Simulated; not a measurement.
# MgAu: properties at the relaxed cell

An exercise on one series of results from a longer session: the logs are not shown, and one member is left open.

Program: an electronic-structure code. Level of theory: DFT PBEsol, scalar-relativistic, plane waves, PAW. These are calculated values, not measurements.

1 further run of the same task is left out (set aside as unsound or not needed).

### The starting structure

Symmetry: Pm-3m, No. 221, cubic system. Conventional cell: a = 3.258 Å, b = 3.258 Å, c = 3.258 Å, α = 90.00°, β = 90.00°, γ = 90.00°. Mg (site symmetry m-3m) is surrounded by 8 Au at 2.82 Å. Au (site symmetry m-3m) has 8 Mg at 2.82 Å in its first shell of neighbours.

Coordinates:

```cif
data_structure
_symmetry_space_group_name_H-M 'Pm-3m'
_symmetry_Int_Tables_number 221
_cell_length_a 3.2580
_cell_length_b 3.2580
_cell_length_c 3.2580
_cell_angle_alpha 90.000
_cell_angle_beta 90.000
_cell_angle_gamma 90.000
_cell_volume 34.58
loop_
_atom_site_label
_atom_site_type_symbol
_atom_site_symmetry_multiplicity
_atom_site_Wyckoff_symbol
_atom_site_fract_x
_atom_site_fract_y
_atom_site_fract_z
_atom_site_occupancy
Mg1 Mg 1 b 0.50000 0.50000 0.50000 1
Au1 Au 1 a 0.00000 0.00000 0.00000 1
```

It is the result of an earlier relaxation at this level (volume 17.29 Å³/atom; gap on the mesh: none (metal)).

Set-up of the first run:

input.yaml reads:

```yaml
crystal:
  lattice:
    - [3.2579860845, 0.0, 0.0]
    - [0.0, 3.2579860845, 0.0]
    - [0.0, 0.0, 3.2579860845]
  atoms:
    - { symbol: Mg, position: [0.5, 0.5, 0.5] }
    - { symbol: Au, position: [0.0, 0.0, 0.0] }
basis:
  ecutwfc: 420
kpoints:
  mp_grid: { grid: [14, 14, 14] }
  band_path:
    path:
      - [[0.0, 0.0, 0.0], [0.0, 0.5, 0.0], [0.5, 0.5, 0.0], [0.0, 0.0, 0.0], [0.5, 0.5, 0.5], [0.0, 0.5, 0.0]]
      - [[0.5, 0.5, 0.5], [0.5, 0.5, 0.0]]
    npoints: 14
hamiltonian:
  xc: pbesol
scf:
  occupations: { method: gaussian, width: 0.1 }
  n_extra_bands: 6
output:
  forces: true
  stress: true
  eigenvalues: true
  populations: true
  dos: { projected: true, de: 0.02, nscf_kmesh: { grid: [21, 21, 21] } }
  bader: true
  write_density: true
  write_potential: true
  elf: true
  volumetric_format: npy
```

Run with:

```
$ dft run input.yaml --threads 1 --pin off --max-ram 2560MiB --backend cpu --events-out ev --progress --plain --runs-dir out
```

Steps of the session up to this table: Bands, states and charges; Point at V/V0 = 0.97; The cell scaled to 1.03 of its volume; The cell scaled to 0.94 of its volume; The cell scaled to 1.06 of its volume.

One of the session's tables, all rows but one given; the rest of the session is left out.

It belongs to the step «Fit of the equation of state». 

```
volume (Å³/atom)  energy above the lowest point (meV/atom)  pressure (GPa)
          16.253                                      20.6            6.72
          16.772                                         ?               ?
          17.291                                       0.0            0.04
          17.810                                       4.1           -2.53
          18.328                                      15.9           -4.67
```

Q: Estimate the row for volume (Å³/atom) = 16.772 from the others.

Worked estimate for «energy above the lowest point (meV/atom)». A straight line through the neighbours (16.253, 20.6) and (17.291, 0.0) gives 20.6 + (0.0 − 20.6) × (16.772 − 16.253) / (17.291 − 16.253) = 10.3; a parabola fitted to 3 rows on both sides gives 5.5.

**Answer.** energy above the lowest point (meV/atom): 4.9; pressure (GPa): 3.09. In «energy above the lowest point (meV/atom)» the line misses by +5.4 and the parabola by +0.6.

Wall time of the runs with 2 atoms in the input, where recorded: PBEsol single point (5 runs), 4.3 to 22 s each; PBEsol cell relaxation, 14 s. They ran on one thread of Arm Neoverse V1. This isn't a like-for-like benchmark. The hosts were shared with other jobs. The program was a development build.
